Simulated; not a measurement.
HfS2, 3 atoms in the cell. The structure is trigonal, space group P-3m1 (No. 164). Conventional cell: a = 3.640 Å, b = 3.640 Å, c = 6.056 Å, α = 90.00°, β = 90.00°, γ = 120.00°. Around Hf (site symmetry -3m) lie 6 S at 2.54 Å. S (site symmetry 3m) has 3 Hf at 2.54 Å as nearest neighbours. The cell is a database's computed one.

```yaml
Program: an electronic-structure code
Task: relaxation of cell and atoms
Functional: revPBE
Dispersion: D4
Potentials_or_basis: built-in PAW
Cutoff: "420 eV (not typed: the program's choice for these potentials)"
k_mesh: 8 × 8 × 5
Occupations: fermi-dirac, width 0.05 eV
Spin: no spin polarisation
```

Potentials or basis: built-in PAW.

The run is started by

```sh
$ dft run input.yaml --threads 2 --pin off --max-ram 5632MiB --backend cpu --events-out ev --progress --plain --runs-dir out
```

Hardware: 2 threads of Arm Neoverse V2, with other jobs on the host.

How long does it take, and how much memory?

Wall time 12 s on 2 threads of Arm Neoverse V2, with other jobs on the host, peak memory 0.37 GiB. Counts: scf iterations 53, plane waves 1243, k points 40, bands 23, ion steps 7.
